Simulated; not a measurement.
A plane-wave DFT run (scalar-relativistic PAW potentials unless the input names others): input and command.

```yaml
crystal:
  lattice:
    - [2.7513778946, 0.0, 0.0]
    - [-1.3756889473, 2.3827631521, 0.0]
    - [0.0, 0.0, 4.46229]
  atoms:
    - { symbol: Ir, position: [0.5503263449, 0.4277615184, 0.75] }
    - { symbol: Ir, position: [0.3333333333, 0.6666666667, 0.25] }
basis:
  ecutwfc: 500
kpoints:
  mp_grid: { grid: [18, 18, 12] }
hamiltonian:
  xc: r2scan
scf:
  occupations: { method: fermi_dirac, width: 0.3 }
  n_extra_bands: 0
  max_iter: 60
output:
  forces: true
  eigenvalues: true
  stress: true
```

```bash
dft run input.yaml --threads 1 --pin off --max-ram 2560MiB --backend cpu --events-out ev --progress --plain --runs-dir out
```

**Question.** What will the program do with this input?

**Answer.** The program refuses it, because of too few bands (scf.n_extra_bands: not typed → 0). Also changed, but not at fault: scf.occupations: {"method": "gaussian", "width": 0.15} → {"method": "fermi_dirac", "width": 0.3}. With the sound run's settings it is accepted.

Abridged log:
```
Error: inconsistent input (scf.n_extra_bands, scf.occupations.method): n_bands = 17 leaves no empty band above the 17 bands per channel that the deck's 34 electrons occupy, and the occupations search for the Fermi level (a smearing at a finite width, or tetrahedra): a level found among occupied bands alone can fill a metal as an insulator; raise scf.n_extra_bands until at least 18 bands are solved (omitted, it auto-derives to 22) (see scf.n_extra_bands in the input reference)
```